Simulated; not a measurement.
(001) slab cut from the bulk of Ta$_{2}$C, 15 Å of vacuum:

```
CELL_PARAMETERS angstrom
3.12226 0.00000 0.00000
-1.56113 2.70396 0.00000
0.00000 0.00000 24.92205
ATOMIC_POSITIONS crystal
C 0.00000 0.00000 0.30094
Ta 0.33333 0.66667 0.35124
Ta 0.66667 0.33333 0.44970
C 0.00000 0.00000 0.50000
Ta 0.33333 0.66667 0.55030
Ta 0.66667 0.33333 0.64876
C 0.00000 0.00000 0.69906
```

These are results of an electronic-structure code, DFT PBE, scalar-relativistic, plane waves, PAW, not measurements. Settings: cutoff 420 eV, Γ-centred mesh 12×12×1 on the computed 7-atom cell, Gaussian smearing of 0.10 eV; no spin polarisation. The cell repeats along c with a dipole correction in the vacuum.

This base run converges in 7 iterations with a largest force of 3.711 eV/Å and a work function of 6.80 eV on the top face.

One setting at a time is then changed, some of them on purpose to poor values; changes count from the base run, energies are extrapolated to zero smearing, atoms stay where they are, and risky runs are capped at 50 to 100 iterations. The slab isn't stoichiometric (Ta4C3).

Problem. What does each change do? cutoff 360 eV; vacuum of 22 Å; k mesh 1×12×1; mixing β = 0.02; occupations gaussian 0.5 eV; no dipole correction, vacuum of 15 Å; at most 2 SCF iterations; no preconditioner, β = 0.7; vacuum of 10 Å.

Solution.
```tsv
change	outcome	SCF iterations	ΔE (meV/atom)	Δφ top (eV)	largest force (eV/Å)	largest change of a force (eV/Å)
cutoff 360 eV	converged with warnings	7	+10.7	0.00	3.705	0.007
vacuum of 22 Å	converged with warnings	7	0.0	0.00	3.711	0.000
k mesh 1×12×1	converged with warnings	9	-2.6	+0.12	9.347	6.205
mixing β = 0.02	converged	8	0.0	0.00	3.711	0.000
occupations gaussian 0.5 eV	converged	6	-1.4	-0.01	3.755	0.060
no dipole correction, vacuum of 15 Å	converged	7	0.0		3.711	0.000
at most 2 SCF iterations	not converged	2				
no preconditioner, β = 0.7	converged	15	0.0	0.00	3.711	0.000
vacuum of 10 Å	converged with warnings	7	0.0	0.00	3.711	0.000
```

Spin-orbit coupling is left out, which matters for the bands of heavy elements.

Cost: 10 runs of about 4.4 core-minutes in all, on Intel Xeon Processor @ 2.50GHz (Skylake/Cascade Lake) (shared hosts).